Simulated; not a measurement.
The system is ThSi2.

```xyz
3
Lattice="3.9850 0.0000 0.0000 -1.9925 3.4511 0.0000 0.0000 0.0000 4.2200" Properties=species:S:1:pos:R:3 pbc="T T T"
Th    0.0000    0.0000    0.0000
Si    1.9925    1.1504    2.1100
Si    0.0000    2.3007    2.1100
```

Base run:

- Program: an electronic-structure code
- Functional: LDA
- Potentials or basis: built-in PAW
- Cutoff: 420 eV (not typed: the program's choice for these potentials)
- k mesh: 8 × 8 × 6
- Occupations: gaussian, width 0.02 eV
- Spin: no spin polarisation

Its results: band gap on the k mesh none (metal or under the smearing width); pressure 1.3 GPa.

Task: The run is repeated on the same cell with these changes: functional from LDA to RPBE; occupations from gaussian, width 0.02 eV to gaussian, width 0.1 eV. What comes out?

Result: Band gap on the k mesh none (metal or under the smearing width); pressure 8.8 GPa.

Caveats: spin-orbit coupling is left out, which moves the levels of the heavy elements; the PAW data sets come from PBE, with cores solved anew for the run's functional, which leaves a small shift of forces and pressure.

Wall-clock times with 3 atoms in the input: LDA single point, 1.1 s; RPBE single point, 1.4 s. They ran on 2 threads of Arm Neoverse V2. The times give a sense of scale, and aren't a controlled comparison. The hosts were shared, so the times are rough. The program was a development build.
